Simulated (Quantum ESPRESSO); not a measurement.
# BP (P1) in Quantum ESPRESSO: convergence with wavefunction cutoff

Aim: find how far wavefunction cutoff must go before the results for BP settle, at PBE. This setting moves, with any that are tied to it; all else stays.

Everything below comes from runs of Quantum ESPRESSO 7.5. Logs are shortened: lines on timing, memory, paths and dates and some standing lists are left out, and cuts for length are marked.

## 1. The cell of the first run

The typed cell holds 2 atoms: a = 3.209 Å, b = 3.209 Å, c = 3.209 Å, α = 60.00°, β = 60.00°, γ = 60.00°.

The cell isn't the ideal one: atoms moved at random, drawn with an rms of 0.15 Å.

## 2. With wavefunction cutoff 30 Ry

Contents of pw.in:

```
&CONTROL
  calculation = 'scf'
  prefix = 'pwscf'
  outdir = './tmp'
  pseudo_dir = './pseudo'
  tprnfor = .true.
  tstress = .true.
  disk_io = 'nowf'
/
&SYSTEM
  ibrav = 0
  nat = 2
  ntyp = 2
  ecutwfc = 30
  nbnd = 9
  occupations = 'smearing'
  smearing = 'fd'
  degauss = 0.00999582
/
&ELECTRONS
  conv_thr = 4d-10
  electron_maxstep = 120
  mixing_beta = 0.5
/
ATOMIC_SPECIES
P     30.9738 P.upf
B     10.8100 B.upf
CELL_PARAMETERS angstrom
   0.0000000000    2.2690000000    2.2690000000
   2.2690000000    0.0000000000    2.2690000000
   2.2690000000    2.2690000000    0.0000000000
ATOMIC_POSITIONS crystal
P      0.7251220000    0.7641060000    0.7311270000
B     -0.0021640000   -0.0549220000    0.0072740000
K_POINTS automatic
10 10 10 0 0 0
```

Potentials or basis: PseudoDojo 0.4.1 SR PBE standard.

Launch:

```bash
$ OMP_NUM_THREADS=1 pw.x -in pw.in > pw.out
```

pw.out:

```text
This program is part of the open-source Quantum ESPRESSO suite
     for quantum simulation of materials; please cite
[... 6 lines left out ...]
     --------------------
     sticks:   dense  smooth     PW     G-vecs:    dense   smooth      PW
     Sum         301     301    109                 3479     3479     725

     Using Slab Decomposition

     bravais-lattice index     =            0
     lattice parameter (alat)  =       6.0638  a.u.
     unit-cell volume          =     157.6631 (a.u.)^3
     number of atoms/cell      =            2
     number of atomic types    =            2
     number of electrons       =         8.00
     number of Kohn-Sham states=            9
     kinetic-energy cutoff     =      30.0000  Ry
     charge density cutoff     =     120.0000  Ry
     scf convergence threshold =      4.0E-10
     mixing beta               =       0.5000
     number of iterations used =            8  plain     mixing
     Exchange-correlation= PBE
                           (   1   4   3   4   0   0   0)

     celldm(1)=   6.063849  celldm(2)=   0.000000  celldm(3)=   0.000000
     celldm(4)=   0.000000  celldm(5)=   0.000000  celldm(6)=   0.000000

     crystal axes: (cart. coord. in units of alat)
               a(1) = (   0.000000   0.707107   0.707107 )
               a(2) = (   0.707107   0.000000   0.707107 )
               a(3) = (   0.707107   0.707107   0.000000 )

     reciprocal axes: (cart. coord. in units 2 pi/alat)
               b(1) = ( -0.707107  0.707107  0.707107 )
               b(2) = (  0.707107 -0.707107  0.707107 )
               b(3) = (  0.707107  0.707107 -0.707107 )

     PseudoPot. # 1 for P  read from file:
     P.upf
     Pseudo is Norm-conserving + core correction, Zval =  5.0
     Generated using ONCVPSP code by D. R. Hamann
     Using radial grid of 1298 points,  6 beta functions with:
                l(1) =   0
                l(2) =   0
                l(3) =   1
                l(4) =   1
                l(5) =   2
                l(6) =   2

     PseudoPot. # 2 for B  read from file:
     B.upf
     Pseudo is Norm-conserving + core correction, Zval =  3.0
     Generated using ONCVPSP code by D. R. Hamann
     Using radial grid of 1534 points,  4 beta functions with:
                l(1) =   0
                l(2) =   0
                l(3) =   1
                l(4) =   1

     atomic species   valence    mass     pseudopotential
     P                 5.00    30.97380     P ( 1.00)
     B                 3.00    10.81000     B ( 1.00)

     No symmetry found

   Cartesian axes

     site n.     atom                  positions (alat units)
         1        P      tau(   1) = (   1.0572894   1.0297235   1.0530432  )
         2        B      tau(   2) = (  -0.0336922   0.0036133  -0.0403659  )

     number of k points=   504  Fermi-Dirac smearing, width (Ry)=  0.0100

     Number of k-points >= 100: set verbosity='high' to print them.

     Dense  grid:     3479 G-vectors     FFT dimensions: (  24,  24,  24)

     Initial potential from superposition of free atoms

     starting charge       7.9996, renormalised to       8.0000
     Starting wfcs are    8 randomized atomic wfcs +    1 random wfcs

     Self-consistent Calculation

     iteration #  1     ecut=    30.00 Ry     beta= 0.50
     Davidson diagonalization with overlap
     ethr =  1.00E-02,  avg # of iterations =  5.8

     total energy              =     -19.73164788 Ry
     estimated scf accuracy    <       0.13965078 Ry

     iteration #  2     ecut=    30.00 Ry     beta= 0.50
     Davidson diagonalization with overlap
     ethr =  1.75E-03,  avg # of iterations =  1.0

     total energy              =     -19.74880954 Ry
     estimated scf accuracy    <       0.01066616 Ry

     iteration #  3     ecut=    30.00 Ry     beta= 0.50
     Davidson diagonalization with overlap
     ethr =  1.33E-04,  avg # of iterations =  3.5

     total energy              =     -19.74932569 Ry
     estimated scf accuracy    <       0.00171600 Ry

     iteration #  4     ecut=    30.00 Ry     beta= 0.50
     Davidson diagonalization with overlap
     c_bands:  1 eigenvalues not converged
     ethr =  2.15E-05,  avg # of iterations =  3.3

     total energy              =     -19.74946337 Ry
     estimated scf accuracy    <       0.00003305 Ry

     iteration #  5     ecut=    30.00 Ry     beta= 0.50
     Davidson diagonalization with overlap
     c_bands:  1 eigenvalues not converged
     ethr =  4.13E-07,  avg # of iterations =  4.0

     total energy              =     -19.74947170 Ry
     estimated scf accuracy    <       0.00000563 Ry

     iteration #  6     ecut=    30.00 Ry     beta= 0.50
     Davidson diagonalization with overlap
     ethr =  7.04E-08,  avg # of iterations =  1.1

     total energy              =     -19.74947246 Ry
     estimated scf accuracy    <       0.00000002 Ry

     iteration #  7     ecut=    30.00 Ry     beta= 0.50
     Davidson diagonalization with overlap
     ethr =  2.03E-10,  avg # of iterations =  3.8

     total energy              =     -19.74947249 Ry
     estimated scf accuracy    <          7.0E-09 Ry

     iteration #  8     ecut=    30.00 Ry     beta= 0.50
     Davidson diagonalization with overlap
     ethr =  8.79E-11,  avg # of iterations =  1.4

     End of self-consistent calculation

     Number of k-points >= 100: set verbosity='high' to print the bands.

     the Fermi energy is    10.2971 ev

!    total energy              =     -19.74947249 Ry
     estimated scf accuracy    <          1.4E-10 Ry
     smearing contrib. (-TS)   =      -0.00044248 Ry
     internal energy E=F+TS    =     -19.74903001 Ry

     The total energy is F=E-TS. E is the sum of the following terms:
     one-electron contribution =       6.58473188 Ry
     hartree contribution      =       1.25406587 Ry
     xc contribution           =      -6.63881822 Ry
     ewald contribution        =     -20.94900954 Ry

     convergence has been achieved in   8 iterations

     Forces acting on atoms (cartesian axes, Ry/au):

     atom    1 type  1   force =    -0.04657169    0.05931882   -0.05401406
     atom    2 type  2   force =     0.04657169   -0.05931882    0.05401406

     Total force =     0.131188     Total SCF correction =     0.000001

     Computing stress (Cartesian axis) and pressure

          total   stress  (Ry/bohr**3)                   (kbar)     P=       -5.08
  -0.00002232   0.00024507  -0.00027406           -3.28       36.05      -40.32
   0.00024507  -0.00004577   0.00020448           36.05       -6.73       30.08
  -0.00027406   0.00020448  -0.00003550          -40.32       30.08       -5.22

=------------------------------------------------------------------------------=
   JOB DONE.
=------------------------------------------------------------------------------=
```

It took 33 s on 1 thread of Arm Neoverse V1, shared host; peak memory 0.05 GiB.

What came out:

```
Free energy            : -268.7053 eV
Pressure               : -0.5 GPa
Largest force          : 2.385 eV/Å
Band gap on the k mesh : none (metal or under the smearing width)
```

## 3. With wavefunction cutoff 38 Ry

Edit pw.in of step 2 so:

```diff
@@ -13,3 +13,3 @@
   ntyp = 2
-  ecutwfc = 30
+  ecutwfc = 38
   nbnd = 9
```

Potentials or basis: PseudoDojo 0.4.1 SR PBE standard.

Launch:

```bash
$ OMP_NUM_THREADS=1 pw.x -in pw.in > pw.out
```

Run time: 37 s. Hardware: 1 thread of Arm Neoverse V1, shared host; peak memory 0.07 GiB.

What came out:

- Free energy: -268.9085 eV
- Pressure: 0.9 GPa
- Largest force: 2.359 eV/Å
- Band gap on the k mesh: none (metal or under the smearing width)

## 4. With wavefunction cutoff 46 Ry

Edit pw.in of step 3 so:

```diff
@@ -13,3 +13,3 @@
   ntyp = 2
-  ecutwfc = 38
+  ecutwfc = 46
   nbnd = 9
```

Launch:

```bash
$ OMP_NUM_THREADS=1 pw.x -in pw.in > pw.out
```

Run time: 60 s. Hardware: 1 thread of Arm Neoverse V1, shared host; peak memory 0.09 GiB.

Results:

```
Free energy            : -269.0014 eV
Pressure               : 1.8 GPa
Largest force          : 2.363 eV/Å
Band gap on the k mesh : none (metal or under the smearing width)
```

## 5. With wavefunction cutoff 53 Ry

Edit pw.in of step 4 so:

```diff
@@ -13,3 +13,3 @@
   ntyp = 2
-  ecutwfc = 46
+  ecutwfc = 53
   nbnd = 9
```

Launch:

```bash
$ OMP_NUM_THREADS=1 pw.x -in pw.in > pw.out
```

Wall time 64 s (1 thread of Arm Neoverse V1, shared host); peak memory 0.1 GiB.

What came out:

* Free energy: -269.0361 eV
* Pressure: 2.4 GPa
* Largest force: 2.362 eV/Å
* Band gap on the k mesh: none (metal or under the smearing width)

## 6. With wavefunction cutoff 61 Ry

Edit pw.in of step 5 so:

```diff
@@ -13,3 +13,3 @@
   ntyp = 2
-  ecutwfc = 53
+  ecutwfc = 61
   nbnd = 9
```

Potentials or basis: PseudoDojo 0.4.1 SR PBE standard.

Launch:

```bash
$ OMP_NUM_THREADS=1 pw.x -in pw.in > pw.out
```

It took 57 s on 1 thread of Arm Neoverse V1, shared host; peak memory 0.12 GiB.

Results (log left out):

| Quantity | Value |
| --- | --- |
| Free energy | -269.0538 eV |
| Pressure | 2.8 GPa |
| Largest force | 2.362 eV/Å |
| Band gap on the k mesh | none (metal or under the smearing width) |

## 7. With wavefunction cutoff 68 Ry

Edit pw.in of step 6 so:

```diff
@@ -13,3 +13,3 @@
   ntyp = 2
-  ecutwfc = 61
+  ecutwfc = 68
   nbnd = 9
```

Launch:

```bash
$ OMP_NUM_THREADS=1 pw.x -in pw.in > pw.out
```

It took 61 s on 1 thread of Arm Neoverse V1, shared host; peak memory 0.14 GiB.

The run converged. Its results:

* Free energy: -269.0588 eV
* Pressure: 3.0 GPa
* Largest force: 2.362 eV/Å
* Band gap on the k mesh: none (metal or under the smearing width)

## 8. With wavefunction cutoff 76 Ry

Edit pw.in of step 7 so:

```diff
@@ -13,3 +13,3 @@
   ntyp = 2
-  ecutwfc = 68
+  ecutwfc = 76
   nbnd = 9
```

Launch:

```bash
$ OMP_NUM_THREADS=1 pw.x -in pw.in > pw.out
```

Wall time 2 min (1 thread of Arm Neoverse V1, shared host); peak memory 0.16 GiB.

Results (log left out):

```yaml
Free_energy: -269.0605 eV
Pressure: 3.1 GPa
Largest_force: 2.362 eV/Å
Band_gap_on_the_k_mesh: none (metal or under the smearing width)
```

## 9. With wavefunction cutoff 91 Ry

Edit pw.in of step 8 so:

```diff
@@ -13,3 +13,3 @@
   ntyp = 2
-  ecutwfc = 76
+  ecutwfc = 91
   nbnd = 9
```

Potentials or basis: PseudoDojo 0.4.1 SR PBE standard.

Launch:

```bash
$ OMP_NUM_THREADS=1 pw.x -in pw.in > pw.out
```

Run time: 2.5 min. Hardware: 1 thread of Arm Neoverse V1, shared host; peak memory 0.2 GiB.

Results (log left out):

| Item | Value |
| --- | --- |
| Free energy | -269.0608 eV |
| Pressure | 3.1 GPa |
| Largest force | 2.362 eV/Å |
| Band gap on the k mesh | none (metal or under the smearing width) |

## 10. With wavefunction cutoff 114 Ry

Edit pw.in of step 9 so:

```diff
@@ -13,3 +13,3 @@
   ntyp = 2
-  ecutwfc = 91
+  ecutwfc = 114
   nbnd = 9
```

Launch:

```bash
$ OMP_NUM_THREADS=1 pw.x -in pw.in > pw.out
```

Run time: 4.1 min. Hardware: 1 thread of Arm Neoverse V1, shared host; peak memory 0.28 GiB.

Results (log left out):

| Quantity | Value |
| --- | --- |
| Free energy | -269.0611 eV |
| Pressure | 3.1 GPa |
| Largest force | 2.362 eV/Å |
| Band gap on the k mesh | none (metal or under the smearing width) |

## 11. The series at a glance

| wavefunction cutoff | energy less the tightest run, at zero smearing (meV/atom) | pressure (GPa) | largest force (eV/Å) | SCF cycles | CPU time (s) | peak memory (GiB) |
| --- | --- | --- | --- | --- | --- | --- |
| 30 Ry | 178.02 | -0.51 | 2.385 | 8 | 33 | 0.05 |
| 38 Ry | 76.36 | 0.91 | 2.359 | 8 | 37 | 0.07 |
| 46 Ry | 29.89 | 1.82 | 2.363 | 8 | 60 | 0.09 |
| 53 Ry | 12.51 | 2.37 | 2.362 | 8 | 64 | 0.1 |
| 61 Ry | 3.65 | 2.79 | 2.362 | 8 | 57 | 0.12 |
| 68 Ry | 1.15 | 2.98 | 2.362 | 8 | 61 | 0.14 |
| 76 Ry | 0.34 | 3.07 | 2.362 | 8 | 120 | 0.16 |
| 91 Ry | 0.15 | 3.08 | 2.362 | 8 | 150 | 0.2 |
| 114 Ry | 0.00 | 3.09 | 2.362 | 8 | 250 | 0.28 |

Against the tightest run, the energy stays within 1 meV/atom from 76 Ry on; the pressure stays within 0.1 GPa from 76 Ry on; the largest force stays within 0.005 eV/Å from 38 Ry on. The tightest run that finished is the yardstick and may itself not be fully converged.
